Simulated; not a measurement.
AlH2PbO2F3 — ¹⁷O NMR of the central transition

Cell: a computed structure from the Materials Project (it need not be an observed phase), atoms as given.

Space group P-1 (No. 2); a = 5.0816, b = 6.3966, c = 6.9234 Å, α = 74.52°, β = 89.61°, γ = 72.38°.

| site | Wyckoff | site symmetry | x | y | z |
| --- | --- | --- | --- | --- | --- |
| Al | 2i | 1 | 0.8382 | 0.1853 | 0.3260 |
| H3 | 2i | 1 | 0.2661 | 0.1857 | 0.5231 |
| H5 | 2i | 1 | 0.2684 | 0.1442 | 0.1379 |
| Pb | 2i | 1 | 0.2044 | 0.6890 | 0.1934 |
| O9 | 2i | 1 | 0.0991 | 0.1362 | 0.5473 |
| O11 | 2i | 1 | 0.0957 | 0.1031 | 0.1370 |
| F13 | 2i | 1 | 0.5712 | 0.2060 | 0.1369 |
| F15 | 2i | 1 | 0.5553 | 0.2602 | 0.4887 |
| F17 | 2i | 1 | 0.8120 | 0.4856 | 0.2285 |

One atom of each set is listed.

All values are calculated (DFT, r2SCAN, plane waves and PAW, scalar-relativistic, 500 eV cutoff, Γ-centred 5×4×4 k-points, Fermi–Dirac smearing 0.02 eV), not measured.

¹⁷O has I = 5/2 and Q = -25.58 mb (Pyykkö 2018); at 23.5 T its Larmor frequency is ν₀ = 135.7 MHz. Only the quadrupole interaction is simulated: positions count from each site's isotropic chemical shift, and J coupling is left out, as are shift anisotropy and dipolar coupling, which fast spinning averages.

Question: What does the ¹⁷O spectrum (fast magic-angle spinning) show for each site?

Answer: 

| site | first shell | C_Q (MHz) | η | P_Q (MHz) | δ_QIS (ppm) | breadth (kHz) |
| --- | --- | --- | --- | --- | --- | --- |
| O9 | 1 H at 0.99 Å, 2 Al at 1.93–1.94 Å; also 1 Pb at 2.62 Å | -5.94 | 0.28 | 6.02 | -11.8 | 3.67 |
| O11 | 1 H at 0.99 Å, 1 Al at 1.90 Å, angle 117°; also 2 Pb at 2.46–2.55 Å | -5.77 | 0.17 | 5.80 | -10.9 | 3.33 |

δ_QIS = −(ν_Q²/30ν₀²)[I(I+1) − 3/4](1 + η²/3) × 10⁶ ppm with ν_Q = 3|C_Q|/[2I(2I−1)]; it falls as 1/B₀² in ppm, and the breadth as 1/B₀ in kHz.

At O9 V_zz points along its shortest bond, to H (within 5°). At O11 V_zz points along the shorter of its two bonds, to H (within 5°).

At this cell the principal stresses reach 5 GPa in size with r2SCAN, which can matter for small gradients. The largest force is 0.6 eV/Å, so the atoms aren't at the calculated equilibrium and relaxing them would move these values.

The run took 2 min of wall time (2 min of CPU time) and 1.2 GiB at its peak, on 1 thread of Arm Neoverse V1 (aarch64; 8 cores open to the job, memory cap 2.5 GiB, no GPU), a shared host with a load of 0.5 a core.
